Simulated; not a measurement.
**CuCl**

The computed numbers are results of r²SCAN, scalar-relativistic (no spin polarisation) in a plane-wave PAW code at 500 eV, Γ-centred 12×12×12 mesh, 0.05 eV Gaussian smearing. The datasets are the program's generated set soft_2.

```yaml
crystal:
  lattice:
    - [0.00000, 2.67824, 2.67824]
    - [2.67824, 0.00000, 2.67824]
    - [2.67824, 2.67824, 0.00000]
  atoms:
    - { symbol: Cu, position: [0.00000, 0.00000, 0.00000] }
    - { symbol: Cl, position: [0.75000, 0.75000, 0.75000] }
```

The chain of runs began from a cell as deposited in COD, expanded in volume.

The cell has space group F-43m (read at 0.01 Å). In it the stress is 0.02, 0.02, 0.02, 0.00, 0.00, 0.00 GPa and the largest force component 0.000 eV/Å. Each change below starts from this cell, without further relaxation. Stress is in GPa, positive in compression, in the order xx, yy, zz, yz, xz, xy; energies are counted from the cell above.

Question: One atom was moved along a Cartesian axis, and these forces appeared. Which atom, and about how far?
```
atom  Fx (eV/Å)      Fy     Fz
 Cu1      0.000   0.163  0.000
 Cl2      0.000  -0.163  0.000
```

Answer: Atom 2 (Cl) is moved by 0.08 Å along y; the energy changes by 6.5 meV per cell. Moving the other atom the opposite way is the same thing.

Question: What stress follows from an engineering strain of 2 % in yz, atoms carried along?

Answer: 0.05, 0.06, 0.06, -0.87, 0.00, 0.00 GPa; the energy changes by 2.1 meV per cell. The gap on the mesh goes from 0.97 eV to 0.95 eV.
```
atom  Fx (eV/Å)     Fy     Fz
 Cu1     -0.077  0.000  0.000
 Cl2      0.077  0.000  0.000
```
The change of the stress over the strain gives a clamped-atom stiffness of about 44 GPa for this component.
In a harmonic crystal the energy would rise by V(½Cε² − σ₀ε), with σ₀ the stress of the unstrained cell, = 2.1 meV, which matches.

Question: All atoms and the cell are disturbed at random:
```xyz
2
Lattice="-0.0277 2.6975 2.6141 2.6697 -0.0119 2.5984 2.6879 2.6999 -0.0301" Properties=species:S:1:pos:R:3 pbc="T T T"
Cu   -0.0156   -0.0081    0.0937
Cl    4.0131    4.0472    3.7931
```
Give the energy change, the stress and the forces.

Answer: 35.0 meV per cell; stress 1.53, 1.49, 0.97, 0.42, 0.64, -2.85 GPa. The gap on the mesh goes from 0.97 eV to 1.05 eV.
| atom | Fx (eV/Å) | Fy | Fz |
| --- | --- | --- | --- |
| Cu1 | 0.018 | 0.033 | -0.342 |
| Cl2 | -0.018 | -0.033 | 0.342 |

Kohn–Sham gaps of semilocal functionals lie under measured ones, often by a third or more.

The shear response shows how strongly strain and sublattice displacement are coupled in zincblende CuCl. Because the atoms do not sit at inversion centres, a yz shear drives Cu and Cl apart along x, with a force of 0.077 eV/Å on each. Set against the restoring force for the displaced Cl, this suggests that internal relaxation would remove most of the 44 GPa, leaving the soft shear typical of the cuprous halides. The clamped value should therefore not be read as the measurable elastic constant. The weak resistance fits a polar, tetrahedral framework in which the filled Cu 3d shell adds little directional bonding.

The gap of 0.97 eV is far below the known wide gap of CuCl, a shortfall large even for this class of functional. The valence top is an antibonding mixture of Cu 3d and Cl 3p, and self-interaction in the compact d shell probably places it too high. The small displacements do not test the pronounced anharmonicity of Cu motion known in this compound.

Time and hardware: 4 timed runs behind this (r2SCAN single point; inputs of 2 atoms) needed 4.4 to 12 s of wall time each, on 4 threads of Intel Xeon 6975P-C (Granite Rapids). Launch command: `dft run input.yaml --threads 4 --pin off --max-ram 7168MiB --backend cpu --events-out ev --progress --plain --runs-dir out`. The hosts were shared with other jobs. The program was a development build.
